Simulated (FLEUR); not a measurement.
# SnSe2 (P-3m1) in FLEUR: a series of runs, part 3 of 3

FLEUR MaX-R8.1 (later development tree). Earlier steps stand in the parts before.

## 9. Band structure, Wu-Cohen GGA, spin-orbit coupling, no magnetisation

Changes to inp.xml since step 7:

```diff
@@ -6,3 +6,3 @@
    <calculationSetup>
-      <cutoffs Kmax="4.43" Gmax="13.7" GmaxXC="13.7" numbands="0"/>
+      <cutoffs Kmax="4.3" Gmax="13.3" GmaxXC="13.3" numbands="150"/>
       <scfLoop itmax="60" minDistance="0.00001" maxIterBroyd="15" imix="Anderson" alpha="0.05" precondParam="0.0" spinf="2.0" sdNocoIR="T"/>
@@ -11,3 +11,3 @@
       <magnetism jspins="1"/>
-      <soc l_soc="F" theta="0.0" phi="0.0" spav="F"/>
+      <soc l_soc="T" theta="0.0" phi="0.0" spav="F"/>
       <expertModes spex="0" secvar="F"/>
@@ -24,3 +24,3 @@
       <xi:include xmlns:xi="http://www.w3.org/2001/XInclude" href="sym.xml"> </xi:include>
-      <bulkLattice scale="1.0196128224">
+      <bulkLattice scale="1.0">
          <bravaisMatrix>
@@ -34,3 +34,3 @@
       <species name="Tin (Sn)" element="Sn" atomicNumber="50">
-         <mtSphere radius="2.34" gridPoints="797" logIncrement="0.016"/>
+         <mtSphere radius="2.41" gridPoints="797" logIncrement="0.016"/>
          <atomicCutoffs lmax="10" lnonsphr="8"/>
@@ -50,3 +50,3 @@
       <species name="Selenium (Se)" element="Se" atomicNumber="34">
-         <mtSphere radius="2.21" gridPoints="753" logIncrement="0.017"/>
+         <mtSphere radius="2.28" gridPoints="753" logIncrement="0.017"/>
          <atomicCutoffs lmax="9" lnonsphr="7"/>
```

Contents of crystal.txt:

```
SnSe2
&input cartesian=F /
3.8110000000  0.0000000000  0.0000000000
-1.9055000000  3.3004228138  0.0000000000
0.0000000000  0.0000000000  6.1360000000
1.8897261246
1.0 1.0 1.0

3
50 0.0000000000  0.0000000000  0.0000000000
34 0.6666666667  0.3333333333  0.7510000000
34 0.3333333333  0.6666666667  0.2490000000

&soc 0.0 0.0 /
&kpt div1=6 div2=6 div3=4 gamma=T /
```

Changes to inp.xml (bands) since step 2:

```diff
@@ -6,3 +6,3 @@
    <calculationSetup>
-      <cutoffs Kmax="4.3" Gmax="13.3" GmaxXC="13.3" numbands="0"/>
+      <cutoffs Kmax="4.3" Gmax="13.3" GmaxXC="13.3" numbands="150"/>
       <scfLoop itmax="60" minDistance="0.00001" maxIterBroyd="15" imix="Anderson" alpha="0.05" precondParam="0.0" spinf="2.0" sdNocoIR="T"/>
@@ -11,3 +11,3 @@
       <magnetism jspins="1"/>
-      <soc l_soc="F" theta="0.0" phi="0.0" spav="F"/>
+      <soc l_soc="T" theta="0.0" phi="0.0" spav="F"/>
       <expertModes spex="0" secvar="F"/>
```

Potentials or basis: all-electron, FLAPW.

Command:

```console
$ inpgen -f crystal.txt -profile fastHighL
$ # inp.xml edited to the form shown
$ fleur_MPI
$ fleur_MPI   # second run, on inp.xml (bands)
```

Standard output:

```text
Welcome to FLEUR        (www.flapw.de)
      MaX-Release 8.1          (www.max-centre.eu)

 ========== k-point set info ==========
 Selected k-point list: default-1
 k-point list type: mesh
 6 x 6 x 4
 Number of k points: 30

 ------------Calculation Setup---------------------------
 Number of MPI-tasks      :            1
 Number of PE/node        :            1
 Number of OMP-threads    :            1
 Most efficient MPI parallelization for:
           1           2           3           5           6          10          15          30
 Additional eigenvalue parallelization possible
 Number of basis functions:          837
 Approximate size of matrices (H+S) per k-point:         0.010 GB
 --------------------------------------------------------
 Iteration:     1   Distance:       6.02023272 me/bohr^3
 Iteration:     2   Distance:       5.57132995 me/bohr^3
 Iteration:     3   Distance:       2.63117039 me/bohr^3
 Iteration:     4   Distance:       0.80063519 me/bohr^3
 Iteration:     5   Distance:       0.68128508 me/bohr^3
 Iteration:     6   Distance:       0.18832939 me/bohr^3
 Iteration:     7   Distance:       0.06172428 me/bohr^3
 Iteration:     8   Distance:       0.04538820 me/bohr^3
 Iteration:     9   Distance:       0.01373005 me/bohr^3
 Iteration:    10   Distance:       0.00402146 me/bohr^3
 Iteration:    11   Distance:       0.00159870 me/bohr^3
 Iteration:    12   Distance:       0.00016619 me/bohr^3
 Iteration:    13   Distance:       0.00013485 me/bohr^3
 Iteration:    14   Distance:       0.00002317 me/bohr^3
 Iteration:    15   Distance:       0.00000361 me/bohr^3

 ********************************************************************
 Run finished successfully
 Stop message:
   all done
 ********************************************************************
```

output (bands):

```text
Welcome to FLEUR        (www.flapw.de)
      MaX-Release 8.1          (www.max-centre.eu)

 ========== k-point set info ==========
 Selected k-point list: path-1
 k-point list type: path
 Number of k points: 60

 ------------Calculation Setup---------------------------
 Number of MPI-tasks      :            1
 Number of PE/node        :            1
 Number of OMP-threads    :            1
 Most efficient MPI parallelization for:
           1           2           3           4           5           6          10          12          15          20          30          60
 Additional eigenvalue parallelization possible
 Number of basis functions:          837
 Approximate size of matrices (H+S) per k-point:         0.010 GB
 --------------------------------------------------------
 Fermi energy correction for insulators:
 No automatic correction of the Fermi energy has been performed.

 Note: Band structure data (together with different weights) is also stored in the banddos.hdf file.
       A convenient way of extracting and plotting the data from that file is by making use of the

 ********************************************************************
 Run finished successfully
 Stop message:
   Charge density postprocessing done.
 ********************************************************************
```

out.xml (last iteration):

```text
<iteration numberForCurrentRun="   15" overallNumber="   15">
         <energyParameters units="Htr">
            <atomicEP atomType="1" spin="1" branch="5s" branchLowest="-4.55" branchHighest="0.96" value="-0.1170279339"/>
            <atomicEP atomType="1" spin="1" branch="5p" branchLowest="-2.92" branchHighest="1.67" value="0.0798748117"/>
            <atomicEP atomType="1" spin="1" branch="4d" branchLowest="-17.01" branchHighest="-0.52" value="-0.5688575639"/>
            <atomicEP atomType="1" spin="1" branch="4f" branchLowest="-9.99" branchHighest="1.90" value="0.4168478452"/>
            <loAtomicEP atomType="1" spin="1" branch="4s" branchLowest="-30.66" branchHighest="-4.55" value="-4.5475835328"/>
            <loAtomicEP atomType="1" spin="1" branch="4p" branchLowest="-25.28" branchHighest="-2.92" value="-2.9321772482"/>
            <loAtomicEP atomType="1" spin="1" branch="4p" branchLowest="-25.28" branchHighest="-2.92" value="-2.9321772482"/>
            <loAtomicEP atomType="1" spin="1" branch="4d" branchLowest="-17.01" branchHighest="-0.52" value="-0.5815408652"/>
            <loAtomicEP atomType="1" spin="1" branch="4f" branchLowest="-9.99" branchHighest="1.90" value="0.4168505833"/>
[... 325 lines left out ...]
            <FockExchangeEnergyValence value="0.0000000000"/>
            <FockExchangeEnergyCore value="0.0000000000"/>
            <atomTypeDependentContributions atomType="1">
               <electronNucleiInteractionDifferentMTs value="7480.8112433214"/>
               <MadelungTerm value="-26.8649368051"/>
            </atomTypeDependentContributions>
            <atomTypeDependentContributions atomType="2">
               <electronNucleiInteractionDifferentMTs value="5847.8825640829"/>
               <MadelungTerm value="-33.7577152402"/>
            </atomTypeDependentContributions>
            <tkbTimesEntropy value="0.0000025748"/>
            <freeEnergy value="-11037.8719062718"/>
            <extrapolationTo0K value="-11037.8719049844"/>
         </totalEnergy>
         <densityConvergence units="me/bohr^3">
            <chargeDensity spin="1" distance="0.0000036123"/>
         </densityConvergence>
      </iteration>
```

Wall time 7.1 min (1 thread of AMD EPYC 7R43 (Zen 3), shared host); peak memory 0.19 GiB.

What came out:

```yaml
Free_energy: -300355.7958 eV
Band_gap_on_the_k_mesh: 0.69 eV, indirect (least direct gap 0.93 eV)
Band_gap_along_the_path: 0.64 eV, indirect (least direct gap 0.93 eV)
Valence_electrons_inside_the_program's_atomic_spheres: Sn 19.64; Se 14.15 (radii Sn 2.41, Se 2.28 bohr)
```

Levels at the corners of the path, in eV from the valence-band top:
```csv
point,band 52,band 53,band 54,band 55,band 56,band 57
Γ,-0.33,-0.02,-0.02,0.91,0.91,2.73
M,-1.32,-0.37,-0.37,1.03,1.03,3.60
K,-1.65,-1.59,-1.59,1.28,1.28,6.42
Γ,-0.33,-0.02,-0.02,0.91,0.91,2.73
A,-0.45,-0.17,-0.17,2.32,2.32,2.69
L,-1.00,-0.71,-0.71,0.73,0.73,4.07
H,-0.49,-0.40,-0.40,2.43,2.43,4.49
A,-0.45,-0.17,-0.17,2.32,2.32,2.69
L,-1.00,-0.71,-0.71,0.73,0.73,4.07
M,-1.32,-0.37,-0.37,1.03,1.03,3.60
K,-1.65,-1.59,-1.59,1.28,1.28,6.42
H,-0.49,-0.40,-0.40,2.43,2.43,4.49
```

Core levels (eV from the Fermi level):
```csv
atom,levels
1 Sn,"1s1/2 -28987.6, 2s1/2 -4371.2, 2p1/2 -4083.6, 2p3/2 -3852.9, 3s1/2 -840.0, 3p1/2 -723.0, 3p3/2 -680.9, 3d3/2 -474.0, 3d5/2 -465.3"
2 Se,"1s1/2 -12492.3, 2s1/2 -1600.0, 2p1/2 -1435.2, 2p3/2 -1393.5, 3s1/2 -207.2, 3p1/2 -150.8, 3p3/2 -145.0"
3 Se,"1s1/2 -12492.3, 2s1/2 -1600.0, 2p1/2 -1435.2, 2p3/2 -1393.5, 3s1/2 -207.2, 3p1/2 -150.8, 3p3/2 -145.0"
```

Caveat: spin-orbit coupling is added in second variation on a limited number of bands.

## 10. Overview

```tsv
task	spin	k mesh	gmax	muffin-tin radii	max iterations	mixing factor	mixer	kmax	gap on the mesh (eV)
band structure	off	8 × 8 × 5	13.3 1/bohr	Sn 2.41, Se 2.28 bohr	60	0.05	Anderson	4.3 1/bohr	0.73
equation of state	off	8 × 8 × 5	13.7 1/bohr	Sn 2.34, Se 2.21 bohr	-	-	-	4.43 1/bohr	-
band structure	SOC, no magnetisation	6 × 6 × 4	13.3 1/bohr	Sn 2.41, Se 2.28 bohr	60	0.05	Anderson	4.3 1/bohr	0.69
```

Alike in all rows: level Wu-Cohen GGA; potentials or basis all-electron, FLAPW; cell as given; smearing fermi-dirac 0.05 eV.

Caveats: spin-orbit coupling is left out, which moves the levels of the heavy elements (some runs); spin-orbit coupling is added in second variation on a limited number of bands (some runs).

Compare energies only between runs with the same functional and basis.
